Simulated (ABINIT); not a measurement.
## PbO (Litharge) in ABINIT: the effect of potentials

Crystal: PbO (Litharge).

```
Pb O
1.0
     3.99000    0.00000    0.00000
     0.00000    3.99000    0.00000
     0.00000    0.00000    5.01000
Pb O
2 2
Direct
  0.50000 0.00000 0.76000
  0.00000 0.50000 0.24000
  0.50000 0.50000 0.00000
  0.00000 0.00000 0.00000
```

Alike in all runs:

```yaml
Program: ABINIT 10.8.3 (patched build)
Task: single point
Functional: PBE
k_mesh: 7 × 7 × 6
Occupations: fermi-dirac, width 0.05 eV
Spin: no spin polarisation
```

```tsv
potentials	cutoff	pressure (GPa)	largest force (eV/Å)
PseudoDojo NC SR PBE v0.4.1 standard	1143 eV	3.5	0.07
PseudoDojo NC SR PBE v0.4 stringent	1252 eV	2.8	0.04
SG15 NC PBE v1.2	1143 eV	3.2	0.02
unnamed-code NC PBE	1252 eV	?	?
SPMS NC PBE v1.0	1088 eV	2.7	0.06
JTH PAW PBE v2.0	626 eV	2.9	0.02
JTH PAW PBE v2.0 sp	626 eV	5.1	0.31
```

What does the run with potentials unnamed-code NC PBE give?

Pressure 3.0 GPa; largest force 0.01 eV/Å.

Caveats: this set keeps more shells in the core, which shifts pressures and gaps (some runs).

The runs don't all hold the same shells in valence.

Timing: 7 timed runs behind this (PBE single point; inputs of 4 atoms) took 1.7 to 12 min of wall time each (median 4.8 min), on one thread of Arm Neoverse V1. Launch command: `abinit run.abi > log 2>&1`. The hosts were shared with other jobs, which can slow a run.
